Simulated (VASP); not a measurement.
Here is a VASP 6.6.1 calculation.

Contents of POSCAR:

```
AgI
1.0
    0.0000000000      3.0845000000      3.0845000000
    3.0845000000      0.0000000000      3.0845000000
    3.0845000000      3.0845000000      0.0000000000
I Ag
1 1
Direct
    0.5000000000      0.5000000000      0.5000000000
    0.0000000000      0.0000000000      0.0000000000
```

File INCAR.step1:

```
PREC     = Accurate       # precision mode
ENCUT    = 520            # plane-wave cutoff, eV
EDIFF    = 1E-5           # SCF threshold, eV
ISMEAR   = 0              # smearing method
SIGMA    = 0.02           # smearing width, eV
LREAL    = False          # projectors in reciprocal space
LASPH    = True           # aspherical terms in the spheres
NELM     = 80             # most SCF steps
ALGO     = Normal         # electronic algorithm
ISIF     = 2              # what is computed and relaxed
LWAVE    = True           # write WAVECAR
LCHARG   = False          # write CHGCAR
LMAXMIX  = 4              # l up to which the mixer works
GGA      = PE             # functional
KPAR     = 4
```

The input INCAR.step2:

```
PREC     = Accurate       # precision mode
ENCUT    = 520            # plane-wave cutoff, eV
EDIFF    = 1E-6           # SCF threshold, eV
ISMEAR   = 0              # smearing method
SIGMA    = 0.02           # smearing width, eV
LREAL    = False          # projectors in reciprocal space
LASPH    = True           # aspherical terms in the spheres
NELM     = 80             # most SCF steps
ALGO     = Normal         # electronic algorithm
ISIF     = 2              # what is computed and relaxed
LWAVE    = False          # write WAVECAR
LCHARG   = False          # write CHGCAR
LMAXMIX  = 4              # l up to which the mixer works
GGA      = PE             # functional
LHFCALC  = True           # exact exchange
AEXX     = 0.25           # exact-exchange fraction
PRECFOCK = Fast         
HFRCUT   = -1           
ISTART   = 1            
KPAR     = 4
```

Contents of KPOINTS:

```
regular mesh
0
Gamma
  6 6 6
```

The input KPOINTS_OPT:

```
path GXWKGLUWLK,UX
8
line-mode
reciprocal
 0.0000000000  0.0000000000  0.0000000000  G
 0.5000000000  0.0000000000  0.5000000000  X

 0.5000000000  0.0000000000  0.5000000000  X
 0.5000000000  0.2500000000  0.7500000000  W

 0.5000000000  0.2500000000  0.7500000000  W
 0.3750000000  0.3750000000  0.7500000000  K

 0.3750000000  0.3750000000  0.7500000000  K
 0.0000000000  0.0000000000  0.0000000000  G

 0.0000000000  0.0000000000  0.0000000000  G
 0.5000000000  0.5000000000  0.5000000000  L

 0.5000000000  0.5000000000  0.5000000000  L
 0.6250000000  0.2500000000  0.6250000000  U

 0.6250000000  0.2500000000  0.6250000000  U
 0.5000000000  0.2500000000  0.7500000000  W

 0.5000000000  0.2500000000  0.7500000000  W
 0.5000000000  0.5000000000  0.5000000000  L

 0.5000000000  0.5000000000  0.5000000000  L
 0.3750000000  0.3750000000  0.7500000000  K

 0.6250000000  0.2500000000  0.6250000000  U
 0.5000000000  0.0000000000  0.5000000000  X
```

Potentials or basis: VASP PAW PBE potentials, release 64 (I, Ag).

The run is started by

```sh
$ cat potpaw_PBE.64/I/POTCAR potpaw_PBE.64/Ag/POTCAR > POTCAR
$ cp INCAR.step1 INCAR
$ mpirun -np 4 vasp_std > vasp.out
$ cp INCAR.step2 INCAR
$ mpirun -np 4 vasp_std > vasp.out
```

**Question.** What does it give for the band gap along the path?

**Answer.** 2.55 eV, indirect (least direct gap 3.98 eV).

**Question.** Estimate the band gap on the k mesh.

**Answer.** 2.55 eV, indirect (least direct gap 3.98 eV).

**Question.** Estimate the pressure.

**Answer.** -0.4 GPa.

Levels at the corners of the path, in eV from the valence-band top:
```tsv
point	band 7	band 8	band 9	band 10	band 11	band 12
Γ	-1.20	-1.20	-1.20	2.78	10.01	10.01
X	-3.37	-2.34	-2.34	2.55	7.29	11.30
X	-3.37	-2.34	-2.34	2.55	7.29	11.32
W	-2.83	-2.83	-1.97	4.95	7.93	8.83
W	-2.83	-2.83	-1.97	4.95	7.93	8.83
K	-3.04	-2.66	-1.32	3.96	7.86	9.92
K	-3.04	-2.66	-1.32	3.96	7.86	9.92
Γ	-1.20	-1.20	-1.20	2.78	10.01	10.01
Γ	-1.20	-1.20	-1.20	2.78	10.01	10.01
L	-3.10	0.00	0.00	5.10	7.26	7.26
L	-3.10	0.00	0.00	5.10	7.26	7.26
U	-3.04	-2.66	-1.32	3.96	7.86	9.92
U	-3.04	-2.66	-1.32	3.96	7.86	9.92
W	-2.83	-2.83	-1.97	4.95	7.93	8.83
W	-2.83	-2.83	-1.97	4.95	7.93	8.83
L	-3.10	0.00	0.00	5.10	7.26	7.26
L	-3.10	0.00	0.00	5.10	7.26	7.26
K	-3.04	-2.66	-1.32	3.96	7.86	9.92
U	-3.04	-2.66	-1.32	3.96	7.86	9.92
X	-3.37	-2.34	-2.34	2.55	7.29	11.30
```

Caveat: the PAW data sets were made with another functional, which shifts forces and pressure a little; spin-orbit coupling is left out, which moves the levels of the heavy elements.

Time and hardware: the PBE0 band structure behind this (2 atoms in its input) took 13 min of wall time on 4 MPI ranks of Intel Xeon 6975P-C (Granite Rapids). The host was shared, so the time is rough.
